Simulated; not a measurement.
Crystal: SrZn2As2.

```
Sr As Zn
1.0
     4.21588    0.00000    0.00000
    -2.10794    3.65106    0.00000
     0.00000    0.00000    7.27099
Sr As Zn
1 2 2
Direct
  0.00000 0.00000 0.00000
  0.33333 0.66667 0.27210
  0.66667 0.33333 0.72790
  0.33333 0.66667 0.62868
  0.66667 0.33333 0.37132
```

The cell is a database's computed one.

| Property | Result |
| --- | --- |
| Program | unnamed code |
| Task | single point |
| Functional | PBE |
| Potentials or basis | built-in PAW |
| Cutoff | 420 eV (not typed: the program's choice for these potentials) |
| k mesh | 7 × 7 × 4 |
| Occupations | fermi-dirac, width 0.05 eV |
| Spin | no spin polarisation |

On this cell: pressure 1.5 GPa; largest force 0.147 eV/Å; band gap on the k mesh 0.33 eV, direct.

The same run follows on a disturbed copy (atoms moved at random, drawn with an rms of 0.05 Å):

```
CELL_PARAMETERS angstrom
4.21588 0.00000 0.00000
-2.10794 3.65106 0.00000
0.00000 0.00000 7.27099
ATOMIC_POSITIONS crystal
Sr 0.99696 0.01743 0.00303
As 0.34041 0.65925 0.27047
As 0.66795 0.33837 0.73482
Zn 0.33543 0.67199 0.63067
Zn 0.64619 0.32245 0.37320
```

**Question.** What changes?

**Answer.** The energy moves by +7.9 meV/atom; pressure 1.5 GPa; largest force 0.579 eV/Å; band gap on the k mesh 0.33 eV, direct.

Forces in eV/Å, atoms in the order of the input:
```
Sr   0.190 -0.210 -0.063
As  -0.550  0.150  0.100
As  -0.039  0.070 -0.140
Zn  -0.046 -0.017  0.021
Zn   0.446  0.007  0.083
```

Stress tensor (GPa, compression positive):
```
 1.68 -0.27  0.24
-0.27  1.77  0.15
 0.24  0.15  1.02
```

Caveats: odd divisions of the mesh miss points on the zone boundary, where band edges often lie, so the gap on the mesh can be too wide.

A k mesh can miss the band edges.

Of two timed runs behind this (PBE single point; inputs of 5 atoms), the shorter needed 3.8 s of wall time and the longer 20 s, on 2 threads of Arm Neoverse V2. Launch command: `dft run input.yaml --threads 2 --pin off --max-ram 5120MiB --backend cpu --events-out ev --progress --plain --runs-dir out`. The hosts were shared, so the times are rough. The program was a development build.
